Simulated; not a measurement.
# Stress against strain in BaTiO3

```
CELL_PARAMETERS angstrom
3.98410 0.00000 0.00000
0.00000 2.83705 2.84580
0.00000 -2.83705 2.84580
ATOMIC_POSITIONS crystal
Ba 0.00000 0.00000 0.00000
Ti 0.50000 0.50790 0.50790
O 0.00000 0.49210 0.49210
O 0.50000 0.50251 0.99371
O 0.50000 0.99371 0.50251
```

Atom numbers follow the list: Ba1, Ti2, O3, O4, O5.

The cell comes from COD entry 9016084, which wasn't checked; take it as a given geometry.

Spin–orbit coupling is left out, though it moves levels of the heavy atoms by tenths of an eV or more.

Method: DFT, PBEsol, all-electron LAPW, scalar-relativistic.

Sampling and basis: a Γ-centred 8×8×8 k mesh, Fermi–Dirac smearing of 0.05 eV, basis error target 1 meV/atom, no spin polarisation.

The strain is applied along the Cartesian axes of the cell as listed (γ is the engineering shear, twice εxy = εyz = εzx). Fractional coordinates are held (clamped ions).

σ is the change of stress from the unstrained cell, whose pressure is -4.32 GPa (positive in compression); in σ tension is positive, so slopes are stress–strain coefficients at that pressure.

Only quantities that a quadratic follows smoothly over the whole series are listed; rougher ones are left out.

```tsv
γ	σxy (GPa)	σyz (GPa)
-0.0300	-3.64	-2.77
-0.0200	-2.41	-1.83
-0.0100	-1.20	-0.91
0.0000	0.00	0.00
0.0100	1.18	0.90
0.0300	3.52	2.66
```

**Question.** Fit the series and read off the stiffness at zero strain.

**Answer.** Least-squares fits y = p0 + p1 x + p2 x² to the rows give σxy (GPa): p1 = 119, p2 = -64; σyz (GPa): p1 = 90.5, p2 = -62.

**Question.** One run, at γ = 0.0200, is withheld. Predict its row.

**Answer.** The fits give 2.36, 1.79; the run gave 2.36, 1.78.

Time and hardware: 7 timed runs behind this (inputs of 5 atoms) needed 2.6 to 3.1 min of wall time each (median 2.9 min), on 2 threads of Arm Neoverse V2 or Intel Xeon 6975P-C (Granite Rapids). Launch command: `dft run input.yaml --threads 2 --pin off --max-ram 8192MiB --backend cpu --events-out ev --progress --plain --runs-dir out`. The hosts were shared with other jobs. The program was a development build.
